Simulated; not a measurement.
The geometry is COD entry 1537920, unchecked; take it as a test cell.

Input and log of a run on MnIr: DFT, PBE, all-electron LAPW, scalar-relativistic.

Command: `dft run input.yaml --threads 1 --pin off --max-ram 3072MiB --backend cpu --events-out ev --progress --plain --runs-dir out` The run took 4.8 min on 1 thread of Arm Neoverse V1 (shared host), peak memory 1.2 GiB.

```yaml
crystal:
  lattice:
    - [2.7258966415, 0.0, 0.0]
    - [0.0, 2.7258966415, 0.0]
    - [0.0, 0.0, 3.643]
  atoms:
    - { symbol: Mn, position: [0.5, 0.5, 0.5], spin: 4.0 }
    - { symbol: Ir, position: [0.0, 0.0, 0.0] }
magnetization:
  spin_polarized: true
kpoints:
  mp_grid: { grid: [13, 13, 10] }
  band_path:
    path:
      - [0.0, 0.0, 0.0]
      - [0.0, 0.5, 0.0]
      - [0.5, 0.5, 0.0]
      - [0.0, 0.0, 0.0]
      - [0.0, 0.0, 0.5]
      - [0.0, 0.5, 0.5]
      - [0.5, 0.5, 0.5]
      - [0.0, 0.0, 0.5]
      - [0.0, 0.5, 0.0]
    npoints: 14
scf:
  occupations: { method: fermi_dirac, width: 0.05 }
hamiltonian:
  xc: pbe
  pseudopotentials: { kind: all_electron, lapw: { basis_error: 0.00025 } }
output:
  forces: true
  stress: true
  eigenvalues: true
  populations: true
  dos: { projected: true, de: 0.2, e_range: [-14, 8] }
```

Output:

```
Mn: projections on atomic orbitals take those of the free atom 1s2 2s2 2p6 3s2 3p6 3d5 4s2, of charge +0.00 (hamiltonian.pseudopotentials.projection_atoms)
Ir: projections on atomic orbitals take those of the free atom 1s2 2s2 2p6 3s2 3p6 3d10 4s2 4p6 4d10 4f14 5s2 5p6 5d7 6s2, of charge +0.00 (hamiltonian.pseudopotentials.projection_atoms)
LAPW: plane waves up to 9.217 Å⁻¹, error target 2.5e-4 eV per atom; small_component_spin mean_spin; Mn in spheres of 1.289 Å, 15 of its electrons in bands, Dirac shells []; Ir in spheres of 1.363 Å, 41 of its electrons in bands, Dirac shells []
Engine: dft
Pseudopotentials: kind: all_electron
Pseudopotential: Mn, LAPW, valence charge 15, Koelling and Harmon's equation, gaussian nucleus
Pseudopotential: Ir, LAPW, valence charge 41, Koelling and Harmon's equation, gaussian nucleus
Functional definition: PBE
  parameter kappa = 0.804
  parameter beta = 0.06672455060314922
  exchange = pbe_x(kappa = kappa, mu = beta*pi^2/3)
  correlation = pbe_c(beta = beta)
Crystal: 2 atoms, lattice volume = 27.069 Å³
Basis set: ecut = 323.64517204756316 eV, 351 PW (Γ), exchange–correlation at level 2
Bands: 36, of which v1, the nominal top of the filled ones, is band 28 counted from 1 (27 counted from 0)
Symmetry: 16 space group operations
Space group: P4/mmm (ITA 123), of the structure as read, at distance tolerance 3.0e-5 Å
Magnetic group: BNS 123.339 (UNI 999), of the structure as read, at distance tolerance 3.0e-5 Å
k-points: 168 of 1690
Non-local potential: Mn, projectors of the file, none
Non-local potential: Ir, projectors of the file, none
Initial density: superposition of atomic densities (chi_scale 0.1, normalization cell)
Starting moments: Σ|m| = 4 μB on 1 of 2 sites
Initial wavefunctions: plane waves of lowest kinetic energy (no species holds an atomic orbital)
Functional: x = pbe(κ = 0.804, μ = 0.2195149727645171), c = pbe(β = 0.06672455060314922)
iter 1 solved again at ethr=4.47e-4 eV; its pass at ethr=1.00e-1 eV (dr2=2.50e-1 eV) is discarded
SCF iter   1: F=—  HF=-516554.672651 eV  |F-HF|=—  |Δ(HF+E_count)|=         —  Δρ=4.24e-2 (↑3.61e-2 ↓4.24e-2)  dr2=2.51e-1  dr2_m=3.43e-1  M=2.499 μB ∫|m|=2.827 μB  β_m=0.30  ethr=4.47e-4  ⟨swp⟩=2.8  Hψ=78832  notcnv=0
Mixer restart at iter 1: flushing history
preconditioner: auto → Kerker (q_TF=auto, 3.080 Å⁻¹)  [metal: Δε(μ)=0.004 eV  Ē_g=10.504 eV  σ=0.050 eV  W_gap=0.02  n_scr=14 (ndim 8)  ℏωp=28.5 eV  f_vac=0.000  D(μ)=2.70/eV (n_scr^D=36)]
spin=Collinear: Kerker preconditioning applied to the charge; magnetization (m = ρ↑ − ρ↓) channel mixes plain (no charge-response kernel on spin).
SCF iter   2: F=—  HF=-516554.364962 eV  |F-HF|=—  |Δ(HF+E_count)|=   3.08e-1  Δρ=2.48e-2 (↑2.27e-2 ↓2.48e-2)  dr2=4.10e-2  dr2_m=1.32e-1  M=2.595 μB ∫|m|=2.928 μB  β_m=0.49  ethr=4.47e-4  ⟨swp⟩=2.0  Hψ=37041  notcnv=0  defer=2
SCF iter   3: F=—  HF=-516554.725346 eV  |F-HF|=—  |Δ(HF+E_count)|=         —  Δρ=3.78e-2 (↑3.58e-2 ↓3.78e-2)  dr2=4.15e-2  dr2_m=3.30e-1  M=1.601 μB ∫|m|=1.988 μB  β_m=1.00  ethr=7.33e-5  ⟨swp⟩=2.0  Hψ=36872  notcnv=0
Mixer restart at iter 3: flushing history
SCF iter   4: F=—  HF=-516554.536523 eV  |F-HF|=—  |Δ(HF+E_count)|=   1.89e-1  Δρ=1.17e-2 (↑9.23e-3 ↓1.17e-2)  dr2=3.09e-2  dr2_m=2.11e-2  M=1.901 μB ∫|m|=2.281 μB  β_m=0.49  ethr=8.93e-5  ⟨swp⟩=2.9  Hψ=37752  notcnv=0
SCF iter   5: F=—  HF=-516554.402383 eV  |F-HF|=—  |Δ(HF+E_count)|=   1.34e-1  Δρ=6.44e-3 (↑4.44e-3 ↓6.44e-3)  dr2=2.18e-2  dr2_m=4.80e-3  M=1.599 μB ∫|m|=1.999 μB  β_m=0.42  ethr=5.51e-5  ⟨swp⟩=2.4  Hψ=37288  notcnv=0
iter 6 solved again at ethr=2.29e-6 eV; its pass at ethr=3.89e-5 eV (dr2=1.28e-3 eV) is discarded
SCF iter   6: F=—  HF=-516554.371850 eV  |F-HF|=—  |Δ(HF+E_count)|=         —  Δρ=1.56e-3 (↑1.21e-3 ↓1.56e-3)  dr2=1.28e-3  dr2_m=3.25e-4  M=1.660 μB ∫|m|=2.054 μB  β_m=0.47  ethr=2.29e-6  ⟨swp⟩=2.0  Hψ=57527  notcnv=0
the basis was enlarged: its passes take 2.5 MiB over the memory plan, 2 of 2 planned eigensolver slots
SCF iter   7: F=—  HF=-516554.372442 eV  |F-HF|=—  |Δ(HF+E_count)|=   5.91e-4  Δρ=1.64e-3 (↑1.27e-3 ↓1.64e-3)  dr2=1.14e-3  dr2_m=4.01e-4  M=1.646 μB ∫|m|=2.039 μB  β_m=0.73  ethr=2.29e-6  ⟨swp⟩=2.0  Hψ=34640  notcnv=0
SCF iter   8: F=-516554.368248 eV  HF=-516554.373467 eV  |F-HF|=5.22e-3  |Δ(HF+E_count)|=   1.03e-3  Δρ=7.56e-4 (↑7.56e-4 ↓7.00e-4)  dr2=4.74e-4  dr2_m=1.49e-5  M=1.659 μB ∫|m|=2.048 μB  β_m=0.05  ethr=2.03e-6  ⟨swp⟩=2.0  Hψ=34647  notcnv=0
SCF iter   9: F=-516554.372183 eV  HF=-516554.372763 eV  |F-HF|=5.81e-4  |Δ(HF+E_count)|=   7.04e-4  Δρ=7.42e-4 (↑7.42e-4 ↓6.48e-4)  dr2=8.14e-5  dr2_m=9.59e-5  M=1.633 μB ∫|m|=2.022 μB  β_m=0.42  ethr=8.47e-7  ⟨swp⟩=2.7  Hψ=34990  notcnv=0
SCF iter  10: F=-516554.373012 eV  HF=-516554.373124 eV  |F-HF|=1.12e-4  |Δ(HF+E_count)|=   3.61e-4  Δρ=3.62e-4 (↑3.62e-4 ↓3.08e-4)  dr2=1.66e-4  dr2_m=8.44e-6  M=1.566 μB ∫|m|=1.953 μB  β_m=0.51  ethr=1.45e-7  ⟨swp⟩=3.0  Hψ=37511  notcnv=0
SCF iter  11: F=-516554.373094 eV  HF=-516554.373112 eV  |F-HF|=1.82e-5  |Δ(HF+E_count)|=   1.22e-5  Δρ=1.46e-4 (↑1.30e-4 ↓1.46e-4)  dr2=3.77e-5  dr2_m=1.14e-7  M=1.566 μB ∫|m|=1.954 μB  β_m=0.50  ethr=1.45e-7  ⟨swp⟩=2.0  Hψ=34650  notcnv=0
SCF iter  12: F=-516554.373105 eV  HF=-516554.373104 eV  |F-HF|=2.19e-7  |Δ(HF+E_count)|=   7.26e-6  Δρ=1.39e-4 (↑1.39e-4 ↓1.31e-4)  dr2=2.76e-6  dr2_m=4.16e-6  M=1.568 μB ∫|m|=1.956 μB  β_m=0.75  ethr=6.74e-8  ⟨swp⟩=2.0  Hψ=34645  notcnv=0
SCF iter  13: F=-516554.373113 eV  HF=-516554.373115 eV  |F-HF|=1.80e-6  |Δ(HF+E_count)|=   1.06e-5  Δρ=7.45e-5 (↑7.45e-5 ↓5.62e-5)  dr2=9.00e-7  dr2_m=9.00e-7  M=1.554 μB ∫|m|=1.942 μB  β_m=0.80  ethr=4.94e-9  ⟨swp⟩=3.0  Hψ=36835  notcnv=0
SCF iter  14: F=-516554.373115 eV  HF=-516554.373115 eV  |F-HF|=9.53e-8  |Δ(HF+E_count)|=   7.96e-8  Δρ=1.89e-5 (↑1.89e-5 ↓1.35e-5)  dr2=2.11e-7  dr2_m=2.82e-8  M=1.555 μB ∫|m|=1.943 μB  β_m=0.89  ethr=1.61e-9  ⟨swp⟩=2.6  Hψ=35010  notcnv=0
SCF iter  15: F=-516554.373115 eV  HF=-516554.373115 eV  |F-HF|=6.53e-8  |Δ(HF+E_count)|=   7.47e-8  Δρ=1.31e-5 (↑1.31e-5 ↓9.20e-6)  dr2=3.88e-8  dr2_m=2.48e-8  M=1.555 μB ∫|m|=1.943 μB  β_m=0.86  ethr=3.78e-10  ⟨swp⟩=2.1  Hψ=34693  notcnv=0
SCF iter  16: F=-516554.373115 eV  HF=-516554.373115 eV  |F-HF|=5.88e-9  |Δ(HF+E_count)|=   8.27e-9  Δρ=3.64e-6 (↑1.93e-6 ↓3.64e-6)  dr2=7.74e-9  dr2_m=8.90e-10  M=1.555 μB ∫|m|=1.943 μB  β_m=0.82  ethr=6.93e-11  ⟨swp⟩=2.5  Hψ=34996  notcnv=0
SCF iter  17: F=-516554.373115 eV  HF=-516554.373115 eV  |F-HF|=2.04e-9  |Δ(HF+E_count)|=   2.27e-9  Δρ=1.04e-6 (↑8.95e-7 ↓1.04e-6)  dr2=9.12e-10  dr2_m=5.66e-11  M=1.555 μB ∫|m|=1.943 μB  ethr=1.38e-11  ⟨swp⟩=2.0  Hψ=34644  notcnv=0
SCF 1 converged in 17 iterations: F = -516554.373115 eV  dr2 = 9.12e-10
at 1 of the mixer's solves, the last at iteration 7, it left a direction of its history that read negative out of its fit and stepped the other way along it
NSCF: frozen V_eff on 113 k-points
SCF converged after 17 iterations
Magnetization: 1.5551 μB (28.7775 up, 27.2225 down)
Absolute magnetization: 1.9431 μB (∫|ρ↑−ρ↓|)
Spin contamination: 0.1276 ħ² per cell (⟨S²⟩ above its minimum at these occupations)
Per-site moments (μB) at R_I (Å): [(1.7198186548468897, 1.289054393839296), (-0.15855197882864758, 1.3629483004404865)]
Free energy (F): -516554.373115 eV
Harris-Foulkes:  -516554.373115 eV  (|F-HF|=2.04e-9)
Internal energy: -516554.353423 eV  (E = F + TS)
E sigma→0 (E₀):  -516554.363269 eV
Entropy (-TS):   -0.019692 eV (-9.846 meV/atom)
Fermi energy:    24.515387 eV
--- Per-component energies (eV) ---
  E_band       = -3247.755353
  E_kinetic    = 580749.499626
  E_xc         = -10897.432801
  E_electrostatic = -1086406.420248  (all electrons and nuclei)
  E_smearing   = -0.019692  (= −TS)
  E_closure    = 0.000000  (closes the sum)
  E_atoms      = -516535.479531  (free atoms, spherical and without spin; not in F)
  Σ components = -516554.373115   (vs F -516554.373115, Δ=0.00e0)
  Basis errors (estimates in eV, not in F): energy 6.0e-5 per atom: plane waves 4.8e-5 (2.5e-5 summed), levels above the bands 9.5e-97, relativity 6.3e-9, radial functions 1.1e-5, core shells 3.5e-7; eigenvalues (radial functions only) 2.9e-7; not estimated: angular momenta, meshes, grids; target (lapw.basis_error) 2.5e-4; muffin-tin radii Mn 1.289 Å, Ir 1.363 Å
--- Forces (eV/Å), atoms counted from 1 ---
  atom   1  Mn     0.00000000    -0.00000000     0.00000000
  atom   2  Ir     0.00000000     0.00000000     0.00000000
  max |Σ_I F_I| component: 1.82e-30 eV/Å
--- Stress (GPa, compression-positive) ---
      -12.706137       0.000000       0.000000
        0.000000     -12.706137       0.000000
        0.000000       0.000000      -5.845612
  P = ⅓ Tr σ = -10.4193 GPa (-104.193 kbar)
--- Band table (eV; the first three rows and the last of 336) ---
  k-point 0 ↑: bands = ["-260.5675", "-260.5418", "-260.5407", "-260.5407", "-260.5152", "-67.8057", "-55.7029", "-32.2255", "-32.2216", "-32.2216", "-32.2086", "-32.1941", "-32.1941", "-32.1856", "-24.8576", "-24.5341", "-24.5341", "-24.3132", "-24.2333", "-24.2333", "15.0765", "18.4377", "18.7347", "21.9855", "21.9855", "22.7453", "23.4786", "23.9238", "25.3458", "25.7479", "25.7479", "27.5976", "36.3299", "36.4061", "36.4061", "41.1504"]
  k-point 1 ↑: bands = ["-260.5675", "-260.5418", "-260.5407", "-260.5407", "-260.5152", "-67.8056", "-55.7029", "-32.2255", "-32.2216", "-32.2216", "-32.2086", "-32.1941", "-32.1941", "-32.1856", "-24.8459", "-24.5293", "-24.5293", "-24.3273", "-24.2382", "-24.2382", "15.2105", "18.5067", "18.7804", "22.0428", "22.0428", "22.6653", "23.5093", "23.8498", "25.3072", "25.5855", "25.5855", "27.0260", "36.7170", "36.7170", "37.0061", "41.0572"]
  k-point 2 ↑: bands = ["-260.5675", "-260.5418", "-260.5407", "-260.5407", "-260.5152", "-67.8056", "-55.7030", "-32.2255", "-32.2216", "-32.2216", "-32.2086", "-32.1941", "-32.1941", "-32.1856", "-24.8119", "-24.5159", "-24.5159", "-24.3676", "-24.2518", "-24.2518", "15.5941", "18.6958", "18.9087", "22.2144", "22.2144", "22.4483", "23.5967", "23.6416", "25.1567", "25.1567", "25.1994", "25.7315", "37.5811", "37.5811", "38.5303", "40.8684"]
  k-point 167 ↓: bands = ["-260.5731", "-260.5582", "-260.5582", "-260.5373", "-260.5305", "-67.8301", "-53.7981", "-32.2481", "-32.2353", "-32.2353", "-32.2219", "-32.2089", "-32.2089", "-32.2073", "-24.9119", "-24.9109", "-24.6446", "-22.6792", "-22.6783", "-22.5328", "18.8501", "20.0784", "20.1249", "22.4502", "22.8317", "22.9031", "23.8121", "25.5809", "26.2400", "26.2898", "31.8020", "32.9020", "33.2268", "34.2830", "34.6369", "34.6519"]
--- Löwdin populations: 2 sites ---
  site symbol       q [e]    m [muB]
     0     Mn     24.6911     1.7538
     1     Ir     76.9211    -0.1639
  spilling = 0.003802 (of n_electrons = 102.000000)
```

The magnetic state is the one reached from the start moments; no search over orders was made, so it needn't be the ground state.
